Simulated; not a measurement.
**BeTe (F-43m), a vibration from a frozen displacement**

The calculation used an electronic-structure code, DFT PBE, scalar-relativistic, plane waves, PAW. The runs took a 420 eV cutoff, a Γ-centred 8×8×8 mesh and Gaussian smearing (0.05 eV). Spin–orbit coupling is left out, which matters for the heavy elements here. No spin polarisation. Energies are free energies at this smearing, counted from the undisturbed cell; pressure is positive in compression.

Reference structure (as given, not relaxed at this level; it stands at 4.3 GPa):

```
Be Te
1.0
     0.00000    2.77000    2.77000
     2.77000    0.00000    2.77000
     2.77000    2.77000    0.00000
Be Te
1 1
Direct
  0.00000 0.00000 0.00000
  0.75000 0.75000 0.75000
```

Every Te atom is moved by x along the Cartesian unit vector (0.707, 0.707, 0.000); the cell and all other atoms stay fixed. The cell's volume is 42.51 Å³; the moved atoms weigh 127.600 u together and the others 9.012 u. Some rows repeat others by symmetry and weren't run.

| x (Å) | ΔE (meV/cell) | total force on the moved atoms along the move (eV/Å) | pressure (GPa) |
| --- | --- | --- | --- |
| -0.3000 | 348.99 | 2.3637 | 6.8783 |
| -0.2625 | 266.20 | 2.0529 | 6.2629 |
| -0.2250 | 194.95 | 1.7483 | 5.7319 |
| -0.1875 | 135.01 | 1.4490 | 5.2852 |
| -0.1500 | 86.22 | 1.1540 | 4.9211 |
| -0.1125 | 48.41 | 0.8625 | 4.6391 |
| -0.0750 | 21.49 | 0.5736 | 4.4381 |
| -0.0375 | 5.37 | 0.2864 | 4.3173 |
| 0.0000 | 0.00 | 0.0000 | 4.2772 |
| 0.0375 | 5.37 | -0.2864 | 4.3173 |
| 0.0750 | 21.49 | -0.5736 | 4.4381 |
| 0.1125 | 48.41 | -0.8625 | 4.6391 |
| 0.1500 | 86.22 | -1.1540 | 4.9211 |
| 0.1875 | 135.01 | -1.4490 | 5.2852 |
| 0.2250 | 194.95 | -1.7483 | 5.7319 |
| 0.2625 | 266.20 | -2.0529 | 6.2629 |
| 0.3000 | 348.99 | -2.3637 | 6.8783 |

Problem. What frequency belongs to this motion?

Solution. The force constant is k = −dF/dx = 7.637 eV/Å², from the parabola through x = -0.0375, 0 and 0.0375. In every cell the moved atoms swing against the rest, so the mass is μ = m₁m₂/(m₁ + m₂) = 8.418 u, and ν̃ = 521.5 cm⁻¹ × √(|k|/μ) = 497 cm⁻¹, at this cell's pressure of 4.3 GPa. To first order in x, and within 1 %, the force on every atom lies along the move and, within each of the two groups, in proportion to the atom's mass, so this is itself a mode at the zone centre of this cell, taken without macroscopic field (the transverse frequency in a polar insulator).

Problem. How far does the harmonic law reach?

Solution. At x = -0.300 Å, kx²/2 = 343.65 meV against the computed 348.99 meV (+1.6 %): the well is still close to harmonic there.

Problem. The pressure changes with x². What does that say about the frequency under compression?

Solution. With E = k(V)x²/2, k ∝ V^(−2γ) and x scaling with the cell as V^(1/3), P − P0 = −∂E/∂V = (2γ − 2/3) ΔE/V. At x = 0.0750 Å, V(P − P0) = 42.51 × 0.16094 / 160.2 eV = 42.70 meV and ΔE = 21.49 meV, so γ = 1/3 + V(P − P0)/(2ΔE) = 1.33. This is the Grüneisen parameter of the motion under uniform scaling of the cell: shrinking the cell evenly by 1 % in volume raises the frequency by about 1.33 %.

Time and hardware: 9 of the runs behind this (PBE single point; inputs of 2 atoms) needed 1.9 to 9 s of wall time each (median 8.3 s), on one thread (processor not recorded). The program was a development build.
